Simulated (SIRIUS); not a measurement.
# CuNi (R-3m) in SIRIUS: reference runs, part 5 of 5

SIRIUS 7.12.0. Earlier steps stand in the parts before.

## Step 8: Equation of state, PBEsol, collinear spin, ferromagnetic start, 11.48 Å³/atom (volume scaled by 1.06)

sirius.json

```json
{
  "control": {
    "processing_unit": "cpu",
    "std_evp_solver_name": "lapack",
    "gen_evp_solver_name": "lapack",
    "verbosity": 2,
    "print_forces": false,
    "ortho_rf": true,
    "use_second_variation": true,
    "rmt_max": 3.0,
    "num_bands_to_print": 24,
    "save_wf": true
  },
  "parameters": {
    "electronic_structure_method": "full_potential_lapwlo",
    "xc_functionals": ["XC_GGA_X_PBE_SOL", "XC_GGA_C_PBE_SOL"],
    "core_relativity": "dirac",
    "valence_relativity": "iora",
    "num_fv_states": 34,
    "smearing": "fermi_dirac",
    "smearing_width": 0.0018374661,
    "pw_cutoff": 20,
    "gk_cutoff": 3.91,
    "lmax_apw": 10,
    "lmax_rho": 8,
    "lmax_pot": 8,
    "num_mag_dims": 1,
    "auto_rmt": 0,
    "ngridk": [12, 12, 12],
    "shiftk": [0, 0, 0],
    "num_dft_iter": 80,
    "energy_tol": 1e-07,
    "density_tol": 1e-05,
    "use_symmetry": true
  },
  "settings": {"tol_ne": 1e-10},
  "iterative_solver": {"type": "exact"},
  "mixer": {"type": "anderson", "beta": 0.4, "max_history": 8},
  "unit_cell": {
    "lattice_vectors": [
      [2.3872640075, 1.3782875172, 7.8449534703],
      [-2.3872640075, 1.3782875172, 7.8449534703],
      [0.0, -2.7565750347, 7.8449534703]
    ],
    "atom_types": ["Cu", "Ni"],
    "atom_files": {"Cu": "Cu.json", "Ni": "Ni.json"},
    "atoms": {"Cu": [[0.0, 0.0, 0.0, 0.0, 0.0, 0.6]], "Ni": [[0.5, 0.5, 0.5, 0.0, 0.0, 1.0]]}
  }
}
```

Cu.json

```json
{
  "name": "copper",
  "symbol": "Cu",
  "number": 29,
  "mass": 63.546,
  "rmin": 1e-06,
  "rmt": 2.25,
  "nrmt": 800,
  "rinf": 15.61,
  "core": "1s2s2p",
  "valence": [
    {"basis": [{"enu": 0.05, "dme": 0, "n": 0, "auto": 0}, {"enu": 0.05, "dme": 1, "n": 0, "auto": 0}]},
    {"l": 0, "n": 1, "basis": [{"enu": 0.15, "dme": 0, "n": 0, "auto": 0}]},
    {"l": 1, "n": 2, "basis": [{"enu": 0.15, "dme": 0, "n": 0, "auto": 0}]},
    {"l": 2, "n": 3, "basis": [{"enu": 0.15, "dme": 0, "n": 0, "auto": 0}]},
    {"l": 3, "n": 4, "basis": [{"enu": 0.15, "dme": 0, "n": 0, "auto": 0}]}
  ],
  "lo": [
    {"l": 0, "basis": [{"enu": 0.15, "dme": 0, "n": 0, "auto": 0}, {"enu": 0.15, "dme": 1, "n": 0, "auto": 0}]},
    {
      "l": 0,
      "basis": [{"enu": -3.8559, "dme": 0, "n": 3, "auto": 1}, {"enu": -3.8559, "dme": 1, "n": 3, "auto": 1}]
    },
    {
      "l": 0,
      "basis": [{"enu": -3.8559, "dme": 1, "n": 3, "auto": 1}, {"enu": 0.15, "dme": 0, "n": 0, "auto": 0}]
    },
    {"l": 0, "basis": [{"enu": 0.15, "dme": 0, "n": 0, "auto": 0}, {"enu": 3.3105, "dme": 0, "n": 0, "auto": 0}]},
    {"l": 1, "basis": [{"enu": 0.15, "dme": 0, "n": 0, "auto": 0}, {"enu": 0.15, "dme": 1, "n": 0, "auto": 0}]},
    {
      "l": 1,
      "basis": [{"enu": -2.3153, "dme": 0, "n": 3, "auto": 1}, {"enu": -2.3153, "dme": 1, "n": 3, "auto": 1}]
    },
    {
      "l": 1,
      "basis": [{"enu": -2.3153, "dme": 1, "n": 3, "auto": 1}, {"enu": 0.15, "dme": 0, "n": 0, "auto": 0}]
    },
    {"l": 1, "basis": [{"enu": 0.15, "dme": 0, "n": 0, "auto": 0}, {"enu": 3.7846, "dme": 0, "n": 0, "auto": 0}]},
    {"l": 2, "basis": [{"enu": 0.15, "dme": 0, "n": 0, "auto": 0}, {"enu": 0.15, "dme": 1, "n": 0, "auto": 0}]},
    {"l": 2, "basis": [{"enu": 0.15, "dme": 1, "n": 0, "auto": 0}, {"enu": 0.15, "dme": 2, "n": 0, "auto": 0}]},
    {"l": 2, "basis": [{"enu": 0.15, "dme": 0, "n": 0, "auto": 0}, {"enu": 3.2315, "dme": 0, "n": 0, "auto": 0}]},
    {"l": 3, "basis": [{"enu": 0.15, "dme": 0, "n": 0, "auto": 0}, {"enu": 0.15, "dme": 1, "n": 0, "auto": 0}]},
    {"l": 3, "basis": [{"enu": 0.15, "dme": 0, "n": 0, "auto": 0}, {"enu": 3.587, "dme": 0, "n": 0, "auto": 0}]}
  ],
  "free_atom": [... radial grid and density of the free atom, the start of the SCF ...]
}
```

Ni.json

```json
{
  "name": "nickel",
  "symbol": "Ni",
  "number": 28,
  "mass": 58.6934,
  "rmin": 1e-06,
  "rmt": 2.25,
  "nrmt": 800,
  "rinf": 14.89,
  "core": "1s2s2p",
  "valence": [
    {"basis": [{"enu": 0.05, "dme": 0, "n": 0, "auto": 0}, {"enu": 0.05, "dme": 1, "n": 0, "auto": 0}]},
    {"l": 0, "n": 1, "basis": [{"enu": 0.15, "dme": 0, "n": 0, "auto": 0}]},
    {"l": 1, "n": 2, "basis": [{"enu": 0.15, "dme": 0, "n": 0, "auto": 0}]},
    {"l": 2, "n": 3, "basis": [{"enu": 0.1391, "dme": 0, "n": 0, "auto": 0}]},
    {"l": 3, "n": 4, "basis": [{"enu": 0.15, "dme": 0, "n": 0, "auto": 0}]}
  ],
  "lo": [
    {"l": 0, "basis": [{"enu": 0.15, "dme": 0, "n": 0, "auto": 0}, {"enu": 0.15, "dme": 1, "n": 0, "auto": 0}]},
    {
      "l": 0,
      "basis": [{"enu": -3.6866, "dme": 0, "n": 3, "auto": 1}, {"enu": -3.6866, "dme": 1, "n": 3, "auto": 1}]
    },
    {
      "l": 0,
      "basis": [{"enu": -3.6866, "dme": 1, "n": 3, "auto": 1}, {"enu": 0.15, "dme": 0, "n": 0, "auto": 0}]
    },
    {"l": 0, "basis": [{"enu": 0.15, "dme": 0, "n": 0, "auto": 0}, {"enu": 3.3105, "dme": 0, "n": 0, "auto": 0}]},
    {"l": 1, "basis": [{"enu": 0.15, "dme": 0, "n": 0, "auto": 0}, {"enu": 0.15, "dme": 1, "n": 0, "auto": 0}]},
    {
      "l": 1,
      "basis": [{"enu": -2.2509, "dme": 0, "n": 3, "auto": 1}, {"enu": -2.2509, "dme": 1, "n": 3, "auto": 1}]
    },
    {
      "l": 1,
      "basis": [{"enu": -2.2509, "dme": 1, "n": 3, "auto": 1}, {"enu": 0.15, "dme": 0, "n": 0, "auto": 0}]
    },
    {"l": 1, "basis": [{"enu": 0.15, "dme": 0, "n": 0, "auto": 0}, {"enu": 3.7846, "dme": 0, "n": 0, "auto": 0}]},
    {
      "l": 2,
      "basis": [{"enu": 0.1391, "dme": 0, "n": 0, "auto": 0}, {"enu": 0.1391, "dme": 1, "n": 0, "auto": 0}]
    },
    {
      "l": 2,
      "basis": [{"enu": 0.1391, "dme": 1, "n": 0, "auto": 0}, {"enu": 0.1391, "dme": 2, "n": 0, "auto": 0}]
    },
    {
      "l": 2,
      "basis": [{"enu": 0.1391, "dme": 0, "n": 0, "auto": 0}, {"enu": 3.2205, "dme": 0, "n": 0, "auto": 0}]
    },
    {"l": 3, "basis": [{"enu": 0.15, "dme": 0, "n": 0, "auto": 0}, {"enu": 0.15, "dme": 1, "n": 0, "auto": 0}]},
    {"l": 3, "basis": [{"enu": 0.15, "dme": 0, "n": 0, "auto": 0}, {"enu": 3.587, "dme": 0, "n": 0, "auto": 0}]}
  ],
  "free_atom": [... radial grid and density of the free atom, the start of the SCF ...]
}
```

sirius_start.json

```json
{
  "control": {
    "processing_unit": "cpu",
    "std_evp_solver_name": "lapack",
    "gen_evp_solver_name": "lapack",
    "verbosity": 1,
    "print_forces": false,
    "ortho_rf": true,
    "use_second_variation": true,
    "rmt_max": 3.0,
    "num_bands_to_print": 24,
    "save_wf": false
  },
  "parameters": {
    "electronic_structure_method": "full_potential_lapwlo",
    "xc_functionals": ["XC_LDA_X", "XC_LDA_C_PW"],
    "core_relativity": "dirac",
    "valence_relativity": "iora",
    "num_fv_states": 34,
    "smearing": "fermi_dirac",
    "smearing_width": 0.0055123983,
    "pw_cutoff": 20,
    "gk_cutoff": 3.13,
    "lmax_apw": 10,
    "lmax_rho": 8,
    "lmax_pot": 8,
    "num_mag_dims": 1,
    "auto_rmt": 0,
    "ngridk": [5, 5, 5],
    "shiftk": [0, 0, 0],
    "num_dft_iter": 30,
    "energy_tol": 0.01,
    "density_tol": 0.05,
    "use_symmetry": true
  },
  "settings": {"tol_ne": 1e-10},
  "iterative_solver": {"type": "exact"},
  "mixer": {"type": "anderson", "beta": 0.4, "max_history": 8},
  "unit_cell": {
    "lattice_vectors": [
      [2.3872640075, 1.3782875172, 7.8449534703],
      [-2.3872640075, 1.3782875172, 7.8449534703],
      [0.0, -2.7565750347, 7.8449534703]
    ],
    "atom_types": ["Cu", "Ni"],
    "atom_files": {"Cu": "Cu.json", "Ni": "Ni.json"},
    "atoms": {"Cu": [[0.0, 0.0, 0.0, 0.0, 0.0, 0.6]], "Ni": [[0.5, 0.5, 0.5, 0.0, 0.0, 1.0]]}
  }
}
```

The run is started by

```sh
$ OMP_NUM_THREADS=1 sirius.scf --input=sirius_start.json --output=start.json
$ OMP_NUM_THREADS=1 sirius.scf --input=sirius.json --output=output.json --task=1
```

It took 5.1 min on 1 thread of Arm Neoverse V1, shared host; peak memory 1.1 GiB.

It converged, with:

| Property | Result |
| --- | --- |
| Free energy | -86348.5390 eV |
| Band gap on the k mesh | none (metal or under the smearing width) |
| Net moment | 0.00 μB per cell |
| All electrons inside the program's atomic spheres | Cu 27.97; Ni 26.96 (radii Cu 2.25, Ni 2.25 bohr) |

## Step 9: Equation of state, PBEsol, collinear spin, ferromagnetic start

Potentials or basis: all-electron FP-LAPW, apw+lo standard.

No new run: the results of the series are fitted here.

What came out:

```yaml
Equilibrium_volume: 10.74 Å³/atom
Bulk_modulus_at_fixed_shape_and_positions: 202 GPa
Pressure_derivative_of_the_bulk_modulus: "5.1 (rough: it moves with the points fitted)"
```

Energy against volume, from the lowest point:
| volume (Å³/atom) | energy (meV/atom) |
| --- | --- |
| 10.176 | 20.28 |
| 10.393 | 7.01 |
| 10.609 | 0.52 |
| 10.826 | 0.00 |
| 11.042 | 4.66 |
| 11.259 | 13.91 |
| 11.475 | 27.42 |

Caveat: the cell was scaled at fixed shape and fractional positions, which overstates the stiffness of a crystal with free parameters, most of all of layers and chains.
